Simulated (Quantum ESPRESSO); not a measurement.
# CaH2O2 (Portlandite) (P-3m1) in Quantum ESPRESSO: notebook, part 2 of 2

Quantum ESPRESSO 7.5. The steps go on from the part before.

## 4. Dielectric tensor, LDA

Input file pw.in:

```
&CONTROL
  calculation = 'scf'
  prefix = 'pwscf'
  outdir = './tmp'
  pseudo_dir = './pseudo'
  tprnfor = .true.
  tstress = .true.
  disk_io = 'low'
/
&SYSTEM
  ibrav = 0
  celldm(1) = 8
  nat = 5
  ntyp = 3
  ecutwfc = 45
  ecutrho = 360
  nbnd = 19
  occupations = 'smearing'
  smearing = 'fd'
  degauss = 0.00367493
/
&ELECTRONS
  conv_thr = 1d-09
  electron_maxstep = 120
  mixing_beta = 0.5
/
ATOMIC_SPECIES
Ca    40.0780 ca_lda_v1.uspp.F.UPF
O     15.9990 o_lda_v1.2.uspp.F.UPF
H      1.0080 h_lda_v1.4.uspp.F.UPF
CELL_PARAMETERS alat
  0.8477783826602   0.0000000000000   0.0000000000000
 -0.4238891913301   0.7341976161672   0.0000000000000
  0.0000000000000   0.0000000000000   1.1600556247546
ATOMIC_POSITIONS crystal
Ca     0.0000000000    0.0000000000    0.0000000000
O      0.6666666667    0.3333333333    0.2341000000
O      0.3333333333    0.6666666667    0.7659000000
H      0.6666666667    0.3333333333    0.4285000000
H      0.3333333333    0.6666666667    0.5715000000
K_POINTS automatic
4 4 2 0 0 1
```

Input file scf2.in:

```
&CONTROL
  calculation = 'scf'
  prefix = 'pwscf'
  outdir = './tmp'
  pseudo_dir = './pseudo'
  tprnfor = .true.
  tstress = .true.
  disk_io = 'low'
/
&SYSTEM
  ibrav = 0
  celldm(1) = 8
  nat = 5
  ntyp = 3
  ecutwfc = 45
  ecutrho = 360
  nbnd = 19
  occupations = 'fixed'
/
&ELECTRONS
  conv_thr = 1d-13
  electron_maxstep = 120
  mixing_beta = 0.5
  startingpot = 'file'
  startingwfc = 'file'
/
ATOMIC_SPECIES
Ca    40.0780 ca_lda_v1.uspp.F.UPF
O     15.9990 o_lda_v1.2.uspp.F.UPF
H      1.0080 h_lda_v1.4.uspp.F.UPF
CELL_PARAMETERS alat
  0.8477783826602   0.0000000000000   0.0000000000000
 -0.4238891913301   0.7341976161672   0.0000000000000
  0.0000000000000   0.0000000000000   1.1600556247546
ATOMIC_POSITIONS crystal
Ca     0.0000000000    0.0000000000    0.0000000000
O      0.6666666667    0.3333333333    0.2341000000
O      0.3333333333    0.6666666667    0.7659000000
H      0.6666666667    0.3333333333    0.4285000000
H      0.3333333333    0.6666666667    0.5715000000
K_POINTS automatic
4 4 2 0 0 1
```

Input file ph.in:

```
dielectric of CaH2O2
&INPUTPH
  prefix = 'pwscf'
  outdir = './tmp'
  tr2_ph = 1d-18
  fildyn = 'dyn'
  niter_ph = 90
  alpha_mix(1) = 0.7
  epsil = .true.
  trans = .false.
  zeu = .true.
/
0.0000000000 0.0000000000 0.0000000000
```

Potentials or basis: GBRV 1.5 LDA.

Run with:

```sh
$ OMP_NUM_THREADS=1 pw.x -in pw.in > pw.out
$ OMP_NUM_THREADS=1 pw.x -in scf2.in > scf2.out
$ OMP_NUM_THREADS=1 ph.x -in ph.in > ph.out
```

pw.out:

```text
This program is part of the open-source Quantum ESPRESSO suite
     for quantum simulation of materials; please cite
[... 9 lines left out ...]
     --------------------
     sticks:   dense  smooth     PW     G-vecs:    dense   smooth      PW
     Sum        1147     583    163                42603    15033    2391

     Using Slab Decomposition

     bravais-lattice index     =            0
     lattice parameter (alat)  =       8.0000  a.u.
     unit-cell volume          =     369.6954 (a.u.)^3
     number of atoms/cell      =            5
     number of atomic types    =            3
     number of electrons       =        24.00
     number of Kohn-Sham states=           19
     kinetic-energy cutoff     =      45.0000  Ry
     charge density cutoff     =     360.0000  Ry
     scf convergence threshold =      1.0E-09
     mixing beta               =       0.5000
     number of iterations used =            8  plain     mixing
     Exchange-correlation=  SLA  PZ   NOGX NOGC
                           (   1   1   0   0   0   0   0)

     celldm(1)=   8.000000  celldm(2)=   0.000000  celldm(3)=   0.000000
     celldm(4)=   0.000000  celldm(5)=   0.000000  celldm(6)=   0.000000

     crystal axes: (cart. coord. in units of alat)
               a(1) = (   0.847778   0.000000   0.000000 )
               a(2) = (  -0.423889   0.734198   0.000000 )
               a(3) = (   0.000000   0.000000   1.160056 )

     reciprocal axes: (cart. coord. in units 2 pi/alat)
               b(1) = (  1.179554  0.681016 -0.000000 )
               b(2) = (  0.000000  1.362031  0.000000 )
               b(3) = (  0.000000 -0.000000  0.862028 )

     PseudoPot. # 1 for Ca read from file:
     ca_lda_v1.uspp.F.UPF
     Pseudo is Ultrasoft + core correction, Zval = 10.0
     Generated by new atomic code, or converted to UPF format
     Using radial grid of  845 points,  6 beta functions with:
                l(1) =   0
                l(2) =   0
                l(3) =   1
                l(4) =   1
                l(5) =   2
                l(6) =   2
     Q(r) pseudized with  8 coefficients,  rinner =    1.500   1.500   1.500
                                                       1.500   1.500

     PseudoPot. # 2 for O  read from file:
     o_lda_v1.2.uspp.F.UPF
     Pseudo is Ultrasoft + core correction, Zval =  6.0
[... 33 lines left out ...]
         5        H      tau(   5) = (  -0.0000000   0.4894651   0.6629718  )

     number of k points=     5  Fermi-Dirac smearing, width (Ry)=  0.0037
                       cart. coord. in units 2pi/alat
        k(    1) = (   0.0000000   0.0000000   0.2155069), wk =   0.1250000
        k(    2) = (   0.0000000   0.3405078   0.2155069), wk =   0.3750000
        k(    3) = (   0.0000000  -0.6810156   0.2155069), wk =   0.3750000
        k(    4) = (   0.2948884   0.5107617   0.2155069), wk =   0.7500000
        k(    5) = (   0.0000000   0.3405078  -0.2155069), wk =   0.3750000

     Dense  grid:    42603 G-vectors     FFT dimensions: (  45,  45,  60)

     Smooth grid:    15033 G-vectors     FFT dimensions: (  30,  30,  40)

     Check: negative core charge=   -0.000002

     Initial potential from superposition of free atoms

     starting charge      23.9952, renormalised to      24.0000
     Starting wfcs are   20 randomized atomic wfcs

     Self-consistent Calculation

     iteration #  1     ecut=    45.00 Ry     beta= 0.50
     Davidson diagonalization with overlap
     ethr =  1.00E-02,  avg # of iterations =  4.0

     total energy              =    -141.85720398 Ry
     estimated scf accuracy    <       1.01216784 Ry
[... 50 lines left out ...]
     iteration #  9     ecut=    45.00 Ry     beta= 0.50
     Davidson diagonalization with overlap
     ethr =  3.84E-11,  avg # of iterations =  2.0

     End of self-consistent calculation

          k = 0.0000 0.0000 0.2155 (  1904 PWs)   bands (ev):

   -34.0622 -15.9166 -15.2103 -15.2103 -14.3509 -13.4798  -2.6702  -1.1986
     1.4757   1.4757   2.4478   2.4478   7.1426   9.8099  10.3117  10.3117
    10.9991  12.3074  12.3074

          k = 0.0000 0.3405 0.2155 (  1884 PWs)   bands (ev):

   -34.0412 -15.8506 -15.6146 -15.2532 -13.8275 -13.7338  -2.2841  -1.5174
     1.4308   1.7074   1.7397   2.0709   8.2958   9.1218  10.5365  10.9390
    11.6313  12.5409  13.0019

          k = 0.0000-0.6810 0.2155 (  1892 PWs)   bands (ev):

   -34.0200 -16.1301 -15.3847 -15.2955 -14.1575 -13.4126  -2.0238  -1.6593
     0.8362   1.6406   1.6586   2.1226   8.7520   9.8227  10.3226  11.5753
    12.1229  12.6888  12.7397

          k = 0.2949 0.5108 0.2155 (  1885 PWs)   bands (ev):

   -34.0200 -15.9528 -15.6185 -15.3698 -13.8533 -13.5882  -1.9735  -1.6871
     1.0956   1.4079   1.5802   2.0934   9.3812   9.5786   9.9175  11.4397
    12.2349  12.5735  13.1891

          k = 0.0000 0.3405-0.2155 (  1884 PWs)   bands (ev):

   -34.0412 -15.7807 -15.6787 -15.2531 -14.0341 -13.5231  -2.4123  -1.4520
     1.4846   1.5084   1.7369   2.3795   8.0866   9.5731   9.9028  10.8510
    12.2673  12.4057  12.8880

     the Fermi energy is     4.6420 ev

!    total energy              =    -142.18793112 Ry
     estimated scf accuracy    <          6.2E-10 Ry
     smearing contrib. (-TS)   =       0.00000000 Ry
     internal energy E=F+TS    =    -142.18793112 Ry

     The total energy is F=E-TS. E is the sum of the following terms:
     one-electron contribution =     -65.23061190 Ry
     hartree contribution      =      41.79481435 Ry
     xc contribution           =     -27.66564779 Ry
     ewald contribution        =     -91.08648579 Ry

     convergence has been achieved in   9 iterations

     Forces acting on atoms (cartesian axes, Ry/au):

     atom    1 type  1   force =     0.00000000   -0.00000000    0.00000000
     atom    2 type  2   force =     0.00000000    0.00000000   -0.07686766
     atom    3 type  2   force =     0.00000000    0.00000000    0.07686766
     atom    4 type  3   force =     0.00000000    0.00000000    0.06924160
     atom    5 type  3   force =    -0.00000000    0.00000000   -0.06924160

     Total force =     0.146308     Total SCF correction =     0.000089

     Computing stress (Cartesian axis) and pressure

          total   stress  (Ry/bohr**3)                   (kbar)     P=      -13.58
  -0.00032895   0.00000000   0.00000000          -48.39        0.00        0.00
   0.00000000  -0.00032895   0.00000000            0.00      -48.39        0.00
   0.00000000   0.00000000   0.00038100            0.00        0.00       56.05

=------------------------------------------------------------------------------=
   JOB DONE.
=------------------------------------------------------------------------------=
```

Run time: 2.4 min. Hardware: 1 thread of Intel Xeon at 2.50GHz (Skylake/Cascade Lake), shared host; peak memory 0.19 GiB.

Results:

| Item | Value |
| --- | --- |
| Free energy | -1934.5654 eV |
| Pressure | -1.4 GPa |
| Largest force | 1.976 eV/Å |
| Electronic dielectric tensor (diagonal) | 2.83, 2.83, 2.56 |
| Born charges (mean of the diagonal) | Ca +2.27; O -1.53; H +0.39 e |

Forces on the atoms (eV/Å):
```
Ca   0.000  0.000  0.000
O    0.000  0.000 -1.976
O    0.000  0.000  1.976
H    0.000  0.000  1.780
H    0.000  0.000 -1.780
```

Levels at points of the mesh, in eV from the valence-band top:
| k point | band 10 | band 11 | band 12 | band 13 | band 14 | band 15 |
| --- | --- | --- | --- | --- | --- | --- |
| (0.00, 0.00, 0.25) | -0.97 | 0.00 | 0.00 | 4.69 | 7.36 | 7.86 |

Electronic dielectric tensor:
```
2.83 0.00 0.00
0.00 2.83 0.00
0.00 0.00 2.56
```

Born effective charge tensors (e):
atom 1, Ca
```
2.40 0.00 0.00
0.00 2.40 0.00
0.00 0.00 2.00
```
atom 2, O
```
-1.62  0.00  0.00
 0.00 -1.62  0.00
 0.00  0.00 -1.35
```
atom 3, O
```
-1.62  0.00  0.00
 0.00 -1.62  0.00
 0.00  0.00 -1.35
```
atom 4, H
```
0.41 0.00 0.00
0.00 0.41 0.00
0.00 0.00 0.34
```
atom 5, H
```
0.41 0.00 0.00
0.00 0.41 0.00
0.00 0.00 0.34
```

Caveat: the k mesh is coarse (spacing up to 0.64 Å⁻¹), so the values aren't converged; the mesh is thin for the dielectric tensor, Born charges and intensities, which usually come out too large; forces of over 1 eV/Å show positions far from the minimum, so gaps and moduli don't describe the material at rest.

## 5. Summary

```tsv
level	potentials or basis	k mesh	form of the LDA correlation	mesh quality	pressure (GPa)	largest force (eV/Å)
BLYP	GBRV 1.5 PBE	6 × 6 × 4, shifted	-	not flagged	5.7	1.45
AM05	GBRV 1.5 PBE	6 × 6 × 4, shifted	-	not flagged	2.7	1.74
LDA	GBRV 1.5 LDA	4 × 4 × 2, shifted	PZ81	coarse	-1.4	1.98
```

Alike in all rows: task dielectric tensor; no spin polarisation; cell as given; cutoff (eV) 612; smearing fermi-dirac 0.05 eV.

Caveats: some runs use coarse meshes; the potentials were made for another functional, which shifts forces and pressure (some runs); the cell is more than 3 GPa from zero pressure, which shifts response properties (some runs); forces of over 1 eV/Å show positions far from the minimum, so gaps and moduli don't describe the material at rest (some runs).

Total energies depend on the potentials used, so only differences within one code and one set of settings carry meaning.
